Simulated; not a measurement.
# CsPO₃: field gradients at two levels of theory

Cell: a computed structure from the Materials Project (it need not be an observed phase), taken as it stands.

Space group P2_1/c (No. 14); a = 6.8126, b = 4.3053, c = 13.8046 Å, β = 113.60°.

```csv
site,Wyckoff,site symmetry,x,y,z
Cs,4e,1,0.6845,0.6316,0.4096
P,4e,1,0.1319,0.9923,0.3176
O9,4e,1,0.6678,0.6356,0.1800
O13,4e,1,0.0605,0.7427,0.2222
O17,4e,1,0.1273,0.8487,0.4143
```

One atom of each set is listed.

First run. Method: Kohn–Sham DFT, PBE, plane waves and PAW, scalar-relativistic, 420 eV cutoff, Γ-centred 4×6×2 k-points, Fermi–Dirac smearing 0.02 eV.

```json
{"site": "Cs", "V_zz (10²¹ V/m²)": "3.21", "η": "0.80"}
{"site": "P", "V_zz (10²¹ V/m²)": "-7.79", "η": "0.58"}
{"site": "O9", "V_zz (10²¹ V/m²)": "7.40", "η": "0.05"}
{"site": "O13", "V_zz (10²¹ V/m²)": "12.65", "η": "0.41"}
{"site": "O17", "V_zz (10²¹ V/m²)": "7.37", "η": "0.04"}
```

Second run. The same atoms and settings, except that the functional is r2SCAN and the cutoff is 500 eV.

(1) Given the first result, estimate the second.

Answers

(1) 

```
site   V_zz     η  change of V_zz
  Cs   3.51  0.72           +0.30
   P  -8.19  0.58           -0.40
  O9   7.53  0.06           +0.13
 O13  12.86  0.41           +0.21
 O17   7.48  0.05           +0.11
```

The largest change of V_zz is on P, from -7.79 to -8.19. In per cent, |V_zz| changes by +9 on Cs, +5 on P, +1 to +2 on O (all sites that start above 0.5).

Without spin–orbit coupling (the program notes it for Cs) the gradients can shift by some per cent, and by up to a factor of two, as the program warns.
For the first run: At this cell the principal stresses reach 5 GPa in size with PBE, which can matter for small gradients. The largest force is 1.0 eV/Å, so the atoms aren't at the calculated equilibrium and relaxing them would move these values.

Timing: of two timed runs behind this (inputs of 20 atoms), the shorter took 39 s of wall time and the longer 77 s, on one thread of Intel Xeon 6975P-C (Granite Rapids). Launch command: `dft run input.yaml --threads 1 --pin off --max-ram 2560MiB --backend cpu --events-out ev --progress --plain --runs-dir out`. The hosts were shared, and the program was a development build.
